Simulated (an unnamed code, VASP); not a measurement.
CaSe in VASP and in the unnamed code

```
CELL_PARAMETERS angstrom
0.05554 3.34079 3.24179
3.38771 0.00861 3.28871
3.39633 3.39633 0.00000
ATOMIC_POSITIONS crystal
Ca 0.06338 0.99484 0.97089
Se 0.68662 0.75516 0.77911
```

Alike in both runs: task single point; functional PBEsol; k mesh 6 × 6 × 6; occupations gaussian, width 0.02 eV; no spin polarisation.

|  | VASP | unnamed code |
| --- | --- | --- |
| version | VASP 6.6.1 | unnamed code |
| potentials or method | VASP PAW PBE potentials, release 64 (Ca_sv, Se) | scalar-relativistic, plane waves, PAW |
| plane-wave cutoff (eV) | 520 | 420 |
| valence electrons in the cell | 16 | 26 |

|  | VASP | unnamed code | unnamed code less VASP |
| --- | --- | --- | --- |
| gap on the k mesh at the Fermi level (eV) | 2.56 | 2.56 | 0.000 |
| least direct gap on the mesh (eV) | 2.81 | 2.81 | -0.003 |
| pressure (GPa) | 2.7 | 2.5 | -0.15 |
| largest component of the traceless stress (GPa) | 7.22 | 7.09 | -0.126 |
| rms of the force components (eV/Å) | 2.381 | 2.349 | -0.0317 |

Atom by atom the forces differ by 0.032 eV/Å (rms over components). The functional is the same, so the differences come from potentials, cutoffs and numerics. The two sets of potentials don't hold the same shells in valence.

Caveats: the PAW data sets were made with another functional, which shifts forces and pressure a little (VASP). A k mesh can miss the band edges.
